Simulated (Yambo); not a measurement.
# Cu (Fm-3m) in Yambo: notebook, part 2 of 2

Yambo 5.3.0.

## (4) Optical spectrum, PBE

optics2.in reads:

```
optics
chi
tddft
Chimod= "ALDA"
% BndsRnXd
 1 | 25 |
%
NGsBlkXd= 4 Ry
% LongDrXd
 1 | 1 | 0 |
%
% QpntsRXd
 1 | 1 |
%
% EnRngeXd
 0 | 10 | eV
%
% DmRngeXd
 0.3 | 0.3 | eV
%
ETStpsXd= 300
FxcGRLc= 4 Ry
VXCRLvcs= 4 Ry
```

scf.in reads:

```
&CONTROL
  calculation = 'scf'
  prefix = 'pwscf'
  outdir = './tmp'
  pseudo_dir = './pseudo'
/
&SYSTEM
  ibrav = 0
  A = 2.55619101
  nat = 1
  ntyp = 1
  ecutwfc = 92
  nbnd = 16
  occupations = 'smearing'
  smearing = 'fd'
  degauss = 0.00367493
  force_symmorphic = .true.
/
&ELECTRONS
  conv_thr = 2d-10
  electron_maxstep = 120
  mixing_beta = 0.5
/
ATOMIC_SPECIES
Cu    63.5460 Cu.upf
CELL_PARAMETERS alat
   0.0000000000    0.7071067823    0.7071067823
   0.7071067823    0.0000000000    0.7071067823
   0.7071067823    0.7071067823    0.0000000000
ATOMIC_POSITIONS alat
Cu     0.0000000000    0.0000000000    0.0000000000
K_POINTS automatic
20 20 20 0 0 0
```

nscf.in reads:

```
&CONTROL
  calculation = 'nscf'
  prefix = 'pwscf'
  outdir = './tmp'
  pseudo_dir = './pseudo'
/
&SYSTEM
  ibrav = 0
  A = 2.55619101
  nat = 1
  ntyp = 1
  ecutwfc = 92
  nbnd = 40
  occupations = 'smearing'
  smearing = 'fd'
  degauss = 0.00367493
  force_symmorphic = .true.
/
&ELECTRONS
  conv_thr = 1d-08
  diago_full_acc = .true.
  diago_thr_init = 1d-06
/
ATOMIC_SPECIES
Cu    63.5460 Cu.upf
CELL_PARAMETERS alat
   0.0000000000    0.7071067823    0.7071067823
   0.7071067823    0.0000000000    0.7071067823
   0.7071067823    0.7071067823    0.0000000000
ATOMIC_POSITIONS alat
Cu     0.0000000000    0.0000000000    0.0000000000
K_POINTS automatic
20 20 20 0 0 0
```

Potentials or basis: PseudoDojo 0.4.1 SR PBE standard.

The run is started by

```console
$ OMP_NUM_THREADS=1 pw.x -in scf.in > scf.out
$ OMP_NUM_THREADS=1 pw.x -in nscf.in > nscf.out
$ cd tmp/pwscf.save; p2y; mv SAVE ../..; cd ../..
$ OMP_NUM_THREADS=1 yambo
$ OMP_NUM_THREADS=1 yambo -F optics2.in -J optics2 -C optics2_out
```

Yambo's report:

```text
[... sections 02.01 to 02.04 as in the set-up run ...]

  [02.05] Energies & Occupations
  ==============================

  [X] === General ===
  [X] Electronic Temperature                        :  0.258606E-1   300.100    [eV K]
  [X] Bosonic    Temperature                        :  0.258606E-1   300.100    [eV K]
  [X] Finite Temperature mode                       : yes
  [X] El. density                                   :  0.16088E+25 [cm-3]
  [X] Fermi Level                                   :  17.37440 [eV]

  [X] === Gaps and Widths ===
  [X] Conduction Band Min                           :  17.37440 [eV]
  [X] Valence Band Max                              :  17.37440 [eV]
  [X] Filled Bands                                  :   9
  [X] Metallic Bands                                :  10  10
  [X] Empty Bands                                   :   11   40

  [X] === Metallic Characters ===
  [X] N of el / N of met el                         :  19.00000   1.09817
  [X] Average metallic occ.                         :  0.274542

  [WARNING] [X] Metallic system

 [03] Transferred momenta grid and indexing
 ==========================================

 IBZ Q-points                                      :  256
 BZ  Q-points                                      :   8000

 K/Q-points units:
 rlu = crystal or reduced units; cc = cartesian coordinates; iku = interal k-units

 Q [  1]        [rlu]:  0.000000  0.000000  0.000000
 Q [  2]        [rlu]: -0.42839E-18 -0.42839E-18  0.50000E-01
 Q [  3]        [rlu]: -0.85679E-18 -0.85679E-18  0.10000
 Q [  4]        [rlu]: -0.19843E-16 -0.19843E-16  0.15000
 Q [  5]        [rlu]: -0.17136E-17 -0.17136E-17  0.20000
 Q [  6]        [rlu]: -0.10941E-17 -0.10941E-17  0.25000
 Q [  7]        [rlu]: -0.95093E-17 -0.95093E-17  0.30000
 Q [  8]        [rlu]: -0.15503E-16  0.40008E-16  0.35000
 Q [  9]        [rlu]: -0.34272E-17 -0.34272E-17  0.40000
 Q [ 10]        [rlu]: -0.14264E-16  0.41247E-16  0.45000
 Q [ 11]        [rlu]: -0.26550E-17 -0.26550E-17 -0.50000
 Q [ 12]        [rlu]: -0.53923E-18  0.50000E-01  0.50000E-01
 Q [ 13]        [rlu]: -0.42839E-18  0.50000E-01  0.10000
 Q [ 14]        [rlu]: -0.25141E-18  0.50000E-01  0.15000
 Q [ 15]        [rlu]: -0.59654E-17  0.50000E-01  0.20000
 Q [ 16]        [rlu]: -0.17136E-17  0.50000E-01  0.25000
 Q [ 17]        [rlu]: -0.10941E-17  0.50000E-01  0.30000
 Q [ 18]        [rlu]: -0.95093E-17  0.50000E-01  0.35000
 Q [ 19]        [rlu]:  0.49881E-17  0.50000E-01  0.40000
 Q [ 20]        [rlu]: -0.34272E-17  0.50000E-01  0.45000
 Q [ 21]        [rlu]: -0.14264E-16  0.50000E-01  0.50000
 Q [ 22]        [rlu]: -0.26550E-17  0.50000E-01 -0.45000
 Q [ 23]        [rlu]:  0.14264E-16  0.50000E-01 -0.40000
 Q [ 24]        [rlu]:  0.34272E-17  0.50000E-01 -0.35000
 Q [ 25]        [rlu]: -0.74096E-17  0.50000E-01 -0.30000
 Q [ 26]        [rlu]:  0.95093E-17  0.50000E-01 -0.25000
 Q [ 27]        [rlu]:  0.21585E-16  0.50000E-01 -0.20000
 Q [ 28]        [rlu]:  0.17136E-17  0.50000E-01 -0.15000
 Q [ 29]        [rlu]:  0.11223E-17  0.50000E-01 -0.10000
 Q [ 30]        [rlu]:  0.20676E-17  0.50000E-01 -0.50000E-01
 Q [ 31]        [rlu]: -0.10785E-17  0.10000      0.10000
 Q [ 32]        [rlu]: -0.73673E-17  0.10000      0.15000
 Q [ 33]        [rlu]: -0.85679E-18  0.10000      0.20000
 Q [ 34]        [rlu]: -0.59654E-17  0.10000      0.25000
 Q [ 35]        [rlu]: -0.50281E-18  0.10000      0.30000
 Q [ 36]        [rlu]: -0.35156E-17  0.10000      0.35000
 Q [ 37]        [rlu]: -0.95093E-17  0.10000      0.40000
 Q [ 38]        [rlu]:  0.35165E-16  0.10000      0.45000
 Q [ 39]        [rlu]:  0.34015E-16  0.10000      0.50000
 Q [ 40]        [rlu]:  0.91720E-18  0.10000     -0.45000
 Q [ 41]        [rlu]: -0.26550E-17  0.10000     -0.40000
 Q [ 42]        [rlu]:  0.11842E-16  0.10000     -0.35000
 Q [ 43]        [rlu]:  0.36026E-16  0.10000     -0.30000
 Q [ 44]        [rlu]: -0.49881E-17  0.10000     -0.25000
 Q [ 45]        [rlu]:  0.95093E-17  0.10000     -0.20000
 Q [ 46]        [rlu]:  0.10941E-17  0.10000     -0.15000
 Q [ 47]        [rlu]:  0.17136E-17  0.10000     -0.10000
 Q [ 48]        [rlu]:  0.13471E-16  0.15000      0.15000
 Q [ 49]        [rlu]:  0.12844E-16  0.15000      0.20000
 Q [ 50]        [rlu]: -0.85679E-18  0.15000      0.25000

 Remaining 206 points informations can be written running with -fatlog

 [WARNING] [Xd] User bands 1-25 break level degeneracy

 [04] Dipoles
 ============

  [04.01] Setup: observables and procedures
  =========================================

  [WF-Oscillators/G space/Transverse up loader] Normalization (few states)  min/max  :  0.13297E-16   1.0000

  [WR./optics2//ndb.dipoles]------------------------------------------------------
   Brillouin Zone Q/K grids (IBZ/BZ)                :    256   8000    256   8000
   RL vectors                                       :  1687 [WF]
   Fragmentation                                    : yes
   Electronic Temperature                           :  300.1000 [K]
   Bosonic    Temperature                           :  300.1000 [K]
   DIP band range                                   :   1  25
   DIP band range limits                            :  10  10
   DIP e/h energy range                             : -1.000000 -1.000000 [eV]
   RL vectors in the sum                            :  1687
   [r,Vnl] included                                 : yes
   Bands ordered                                    : yes
   Direct v evaluation                              : no
   Approach used                                    : G-space v
   Dipoles computed                                 : R V P [G-space]
   Wavefunctions                                    : Perdew, Burke & Ernzerhof(X)+Perdew, Burke & Ernzerhof(C)

  [WARNING] [r,Vnl^pseudo] included in position and velocity dipoles.

  [WARNING] In case H contains other non local terms, these are neglected

 [05] Optics
 ===========

 [xc] Functional : Perdew, Burke & Ernzerhof(X)+Perdew, Burke & Ernzerhof(C)
 [xc] LIBXC used to calculate xc functional
  PP Number of Atomic Species                      :  1
  NLCC RL compoments                               :   9505
 [X-CG] R(p) Tot o/o(of R):    34077  1194330      100

 [WARNING] The system is a metal but Drude term not included.
```

Hardware: 1 thread of Arm Neoverse V1, shared host.

What came out:

| Quantity | Value |
| --- | --- |
| Band gap on the k mesh, mean-field level | none (metal or under the smearing width) |

Dielectric function (along the field direction of the input):
```
energy (eV)  real part  imaginary part
       0.27       9.08            0.16
       0.60       9.36            0.41
       0.94       9.93            0.84
       1.27      10.87            1.86
       1.61      11.26            4.35
       1.94       9.32            6.59
       2.27       7.12            6.63
       2.61       6.25            6.36
       2.94       5.36            6.46
       3.28       4.38            6.14
       3.61       4.02            5.48
       3.95       3.92            5.76
       4.28       3.39            5.62
       4.62       3.22            5.72
       4.95       2.25            6.30
       5.28       1.00            5.48
       5.62       0.86            4.55
       5.95       0.75            4.11
       6.29       0.84            3.52
       6.62       1.11            3.53
       6.96       0.76            3.51
       7.29       0.68            3.01
       7.63       0.84            2.93
       7.96       0.66            2.83
       8.29       0.70            2.57
       8.63       0.71            2.46
       8.96       0.65            2.35
       9.30       0.70            2.18
       9.63       0.69            2.02
      10.00       0.82            1.92
```

Caveat: the LDA kernel is used on GGA states, which is inconsistent by a few percent; the intraband (Drude) term of the metal is left out; these spectra lack excitons.

## (5) Optical spectrum, PBE

optics3.in reads:

```
optics
chi
Chimod= "IP"
% BndsRnXd
 1 | 25 |
%
% LongDrXd
 1 | 1 | 0 |
%
% QpntsRXd
 1 | 1 |
%
% EnRngeXd
 0 | 30 | eV
%
% DmRngeXd
 0.1 | 0.1 | eV
%
ETStpsXd= 150
```

scf.in is that of step 4.

nscf.in is that of step 4.

Potentials or basis: PseudoDojo 0.4.1 SR PBE standard.

The run is started by

```console
$ OMP_NUM_THREADS=1 pw.x -in scf.in > scf.out
$ OMP_NUM_THREADS=1 pw.x -in nscf.in > nscf.out
$ cd tmp/pwscf.save; p2y; mv SAVE ../..; cd ../..
$ OMP_NUM_THREADS=1 yambo
$ OMP_NUM_THREADS=1 yambo -F optics3.in -J optics3 -C optics3_out
```

Yambo's report:

```text
[... sections 02.01 to 02.04 as in the set-up run ...]

  [02.05] Energies & Occupations
  ==============================

  [X] === General ===
  [X] Electronic Temperature                        :  0.258606E-1   300.100    [eV K]
  [X] Bosonic    Temperature                        :  0.258606E-1   300.100    [eV K]
  [X] Finite Temperature mode                       : yes
  [X] El. density                                   :  0.16088E+25 [cm-3]
  [X] Fermi Level                                   :  17.37440 [eV]

  [X] === Gaps and Widths ===
  [X] Conduction Band Min                           :  17.37440 [eV]
  [X] Valence Band Max                              :  17.37440 [eV]
  [X] Filled Bands                                  :   9
  [X] Metallic Bands                                :  10  10
  [X] Empty Bands                                   :   11   40

  [X] === Metallic Characters ===
  [X] N of el / N of met el                         :  19.00000   1.09817
  [X] Average metallic occ.                         :  0.274542

  [WARNING] [X] Metallic system

 [03] Transferred momenta grid and indexing
 ==========================================

 IBZ Q-points                                      :  256
 BZ  Q-points                                      :   8000

 K/Q-points units:
 rlu = crystal or reduced units; cc = cartesian coordinates; iku = interal k-units

 Q [  1]        [rlu]:  0.000000  0.000000  0.000000
 Q [  2]        [rlu]: -0.42839E-18 -0.42839E-18  0.50000E-01
 Q [  3]        [rlu]: -0.85679E-18 -0.85679E-18  0.10000
 Q [  4]        [rlu]: -0.19843E-16 -0.19843E-16  0.15000
 Q [  5]        [rlu]: -0.17136E-17 -0.17136E-17  0.20000
 Q [  6]        [rlu]: -0.10941E-17 -0.10941E-17  0.25000
[... 42 lines left out ...]
 Q [ 49]        [rlu]:  0.12844E-16  0.15000      0.20000
 Q [ 50]        [rlu]: -0.85679E-18  0.15000      0.25000

 Remaining 206 points informations can be written running with -fatlog

 [WARNING] [Xd] User bands 1-25 break level degeneracy

 [04] Dipoles
 ============

  [04.01] Setup: observables and procedures
  =========================================

  [WF-Oscillators/G space/Transverse up loader] Normalization (few states)  min/max  :  0.13297E-16   1.0000

  [WR./optics3//ndb.dipoles]------------------------------------------------------
   Brillouin Zone Q/K grids (IBZ/BZ)                :    256   8000    256   8000
   RL vectors                                       :  1687 [WF]
   Fragmentation                                    : yes
   Electronic Temperature                           :  300.1000 [K]
   Bosonic    Temperature                           :  300.1000 [K]
   DIP band range                                   :   1  25
   DIP band range limits                            :  10  10
   DIP e/h energy range                             : -1.000000 -1.000000 [eV]
   RL vectors in the sum                            :  1687
   [r,Vnl] included                                 : yes
   Bands ordered                                    : yes
   Direct v evaluation                              : no
   Approach used                                    : G-space v
   Dipoles computed                                 : R V P [G-space]
   Wavefunctions                                    : Perdew, Burke & Ernzerhof(X)+Perdew, Burke & Ernzerhof(C)

  [WARNING] [r,Vnl^pseudo] included in position and velocity dipoles.

  [WARNING] In case H contains other non local terms, these are neglected

 [05] Optics
 ===========

 [X-CG] R(p) Tot o/o(of R):    34077  1194330      100

 [WARNING] The system is a metal but Drude term not included.
```

o-optics3.eel_q1_ip:

```text
# Electron Energy Loss @ Q(1):  0.707106781     0.707106781      0.00000000    [q->0 direction]
#
# [ X ] Hartree size                              :  1
# [GEN] GF Energies                               : Perdew, Burke & Ernzerhof(X)+Perdew, Burke & Ernzerhof(C)
# [GEN] Green`s Function                          : Retarded
#
# [GEN] Gauge                                     : Length
# [GEN] [r,Vnl] included                          : yes
#
#    E[1] [eV]          Im(eel)            Re(eel)
#
        0.000000           0.11250E-18       -0.109441
        0.201342           0.492028E-3       -0.108951
        0.402685           0.001014          -0.107450
        0.604027           0.001607          -0.104843
        0.805369           0.002338          -0.100935
        1.006711           0.003354          -0.095343
[... 142 lines left out ...]
        29.79866           0.676598          -0.902668
        30.00000           0.718005          -0.979415
#
```

Results:

```yaml
Band_gap_on_the_k_mesh_mean-field_level: none (metal or under the smearing width)
```

Dielectric function (along the field direction of the input):
| energy (eV) | real part | imaginary part |
| --- | --- | --- |
| 0.40 | 9.31 | 0.09 |
| 1.01 | 10.48 | 0.37 |
| 1.61 | 14.04 | 5.05 |
| 2.42 | 6.57 | 6.53 |
| 3.02 | 4.91 | 7.05 |
| 3.62 | 3.53 | 4.84 |
| 4.43 | 3.32 | 5.02 |
| 5.03 | 1.10 | 7.61 |
| 5.64 | 0.67 | 4.29 |
| 6.44 | 1.05 | 2.82 |
| 7.05 | 0.32 | 3.59 |
| 7.65 | 0.89 | 2.86 |
| 8.46 | 0.72 | 2.61 |
| 9.06 | 0.31 | 2.17 |
| 9.66 | 0.62 | 1.91 |
| 10.47 | 0.94 | 2.11 |
| 11.07 | 1.23 | 1.84 |
| 11.68 | 1.20 | 1.62 |
| 12.48 | 0.82 | 1.96 |
| 13.09 | 0.99 | 1.82 |
| 13.69 | 0.79 | 1.78 |
| 14.50 | 0.59 | 1.64 |
| 15.10 | 0.55 | 1.79 |
| 15.70 | 0.47 | 1.35 |
| 16.51 | 0.34 | 1.23 |
| 17.11 | 0.41 | 1.20 |
| 17.72 | 0.46 | 1.17 |
| 18.52 | 0.44 | 0.90 |
| 19.13 | 0.48 | 1.00 |
| 19.93 | 0.61 | 0.75 |

Energy-loss function:
```tsv
energy (eV)	loss
0.0	0.000
1.2	0.005
2.6	0.080
3.8	0.088
5.2	0.164
6.4	0.311
7.9	0.291
9.1	0.452
10.5	0.396
11.7	0.398
13.1	0.423
14.3	0.479
15.7	0.658
16.9	0.660
18.3	0.803
19.5	0.771
20.9	0.635
22.1	0.531
23.6	0.542
24.8	0.754
26.2	0.918
27.4	1.162
28.8	0.610
30.0	0.718
```

Caveat: the intraband (Drude) term of the metal is left out; independent-particle spectra lack excitons.

## (6) Summary

```csv
broadening,kernel,top of the energy range,energy points,cutoff of the response matrix,gap on the mesh (eV)
0.1 eV,none (independent particles),20 eV,150,-,none
0.05 eV,Hartree (RPA with local fields),10 eV,150,4 Ry,none
0.3 eV,adiabatic LDA,10 eV,300,4 Ry,none
0.1 eV,none (independent particles),30 eV,150,-,none
```

Alike in all rows: task optical spectrum; level PBE; potentials or basis PseudoDojo 0.4.1 SR PBE standard; no spin polarisation; cell as given; k mesh 20 × 20 × 20; cutoff (eV) 1252; smearing fermi-dirac 0.05 eV.

Every run on the cell as given and a fine mesh finds a metal.

Caveats: the intraband (Drude) term of the metal is left out; independent-particle spectra lack excitons (some runs); these spectra lack excitons (some runs); the LDA kernel is used on GGA states, which is inconsistent by a few percent (some runs).

Total energies depend on the potentials used, so only differences within one code and one set of settings carry meaning.
